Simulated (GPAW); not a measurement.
Set up this calculation in GPAW 26.7.0, as an ASE script.

| Item | Value |
| --- | --- |
| Task | band structure |
| Functional | vdW-DF2 |
| Potentials or basis | GPAW PAW data sets (gpaw-data 1.2.1) |
| Cutoff | 800 eV |
| Basis | pw |
| k mesh | 5 × 5 × 5 |
| Occupations | fermi-dirac, width 0.05 eV |
| Spin | no spin polarisation |
| Maxiter | 150 |
| Band path | GXMGRX,MR |
| Band points | 100 |

The structure of Cu2O (Cuprite) lies in Cu2O.cif:

```cif
data_Cu2O
_cell_length_a 4.26000000
_cell_length_b 4.26000000
_cell_length_c 4.26000000
_cell_angle_alpha 90.00000000
_cell_angle_beta 90.00000000
_cell_angle_gamma 90.00000000
_space_group_name_H-M_alt 'P1'
_space_group_name_Hall 'P 1'
_space_group_IT_number 1
loop_
_space_group_symop_operation_xyz
'x,y,z'
loop_
_atom_site_label
_atom_site_type_symbol
_atom_site_symmetry_multiplicity
_atom_site_Wyckoff_symbol
_atom_site_fract_x
_atom_site_fract_y
_atom_site_fract_z
_atom_site_occupancy
Cu1 Cu 1 a 0.7500000000 0.2500000000 0.7500000000 1
Cu2 Cu 1 a 0.7500000000 0.7500000000 0.2500000000 1
Cu3 Cu 1 a 0.2500000000 0.7500000000 0.7500000000 1
Cu4 Cu 1 a 0.2500000000 0.2500000000 0.2500000000 1
O1 O 1 a 0.5000000000 0.5000000000 0.5000000000 1
O2 O 1 a 0.0000000000 0.0000000000 0.0000000000 1
```

These files were run (other wordings do the same):

run.py

```python
from ase.dft.bandgap import bandgap
from ase.io import read, write
from gpaw import GPAW, PW

atoms = read('Cu2O.cif')

calc = GPAW(mode=PW(800),
            xc={'name': 'vdW-DF2', 'backend': 'libvdwxc'},
            kpts={'size': (5, 5, 5), 'gamma': True},
            occupations={'name': 'fermi-dirac', 'width': 0.05},
            nbands=51,
            convergence={'density': 1e-05, 'energy': 1e-05},
            maxiter=150,
            txt='gpaw.txt')
atoms.calc = calc
energy = atoms.get_potential_energy()
forces = atoms.get_forces()
calc.write('gs.gpw')
write('result.traj', atoms)
print(f'Energy: {energy:.6f} eV')
print('Forces (eV/A):')
print(forces.round(4))
print('Fermi level:', round(calc.get_fermi_level(), 4), 'eV')
print(f'Gap: {bandgap(calc)[0]:.4f} eV, direct: {bandgap(calc, direct=True)[0]:.4f} eV')

path = atoms.cell.bandpath('GXMGRX,MR', npoints=100, eps=1e-4)
bs_calc = calc.fixed_density(kpts=path, symmetry='off', nbands=72,
                             convergence={'bands': 'CBM+6.0', 'eigenstates': 1e-6}, txt='bands.txt')
bs = bs_calc.band_structure()
bs.write('bs.json')
print(f'Gap on the path: {bandgap(bs_calc)[0]:.4f} eV')
```

Potentials or basis: GPAW PAW data sets (gpaw-data 1.2.1), pw.

Run with:

```bash
$ OMP_NUM_THREADS=1 python run.py
```

Results of the run:

| Item | Value |
| --- | --- |
| Band gap on the k mesh | 0.75 eV, direct |
| Band gap along the path | 0.75 eV, direct |

Caveat: the PAW data sets were made with another functional, which shifts forces and pressure a little.

Run time: 2.6 min on 1 thread of Intel(R) Xeon(R) 6975P-C (Granite Rapids) (shared host), peak memory 0.87 GiB.
